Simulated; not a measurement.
Mo$_{2}$N: how the energy converges with the cutoff

Mo$_{2}$N, R-3m, a = 2.882 Å, c = 15.006 Å. The structure is a Materials Project entry; whether it is the stable form wasn't checked. The program: PBEsol, PAW, cutoff varied, Γ-centred 18×18×18 mesh on 3 atoms, Gaussian smearing 0.10 eV; no spin polarisation. Single points at one geometry, the cutoff alone changed; ΔE is the energy at zero smearing over the run at 850 eV (runs within 0.3 meV/atom of it are left out). The runs up to 380 eV lie under the cutoff recommended for these PAW datasets.

| cutoff (eV) | ΔE (meV/atom) |
| --- | --- |
| 150 | 15173.08 |
| 200 | 3369.70 |
| 250 | 696.70 |
| 300 | ? |
| 350 | 23.84 |
| 380 | 8.41 |
| 420 | 2.27 |
| 460 | 0.72 |
| 520 | 0.33 |

Task: Assume ΔE falls exponentially with the cutoff, fit y = ln ΔE against x, the cutoff in eV, to the other rows, and predict the missing value.

Result: y = 9.627, 8.123, 6.546, 3.171, 2.129, 0.820, -0.329, -1.109. Means x = 341.2, y = 3.6222; Σ(Δx)² = 118688, ΣΔxΔy = -3648; the slope is their ratio. y = 14.11 − 0.03074 x, a factor of ten per 75 eV. At 300 eV this gives ΔE = 132.69 meV/atom. The run gave 138.73, a ratio of 0.96. Between neighbouring rows the decay runs from a factor of ten per 65 eV to one per 177 eV, so one exponential is only a rough guide. The fast fall gives way to a slow tail, so a fit to low cutoffs promises convergence too early.

Time and hardware: 12 of the runs behind this (PBEsol single point; inputs of 3 atoms) needed 5.3 to 29 s of wall time each (median 14 s), on one thread of Intel Xeon Platinum 8488C (Sapphire Rapids). Launch command: `dft run input.yaml --threads 1 --pin off --max-ram 2560MiB --backend cpu --events-out ev --progress --plain --runs-dir out`. The hosts were shared, and the program was a development build.
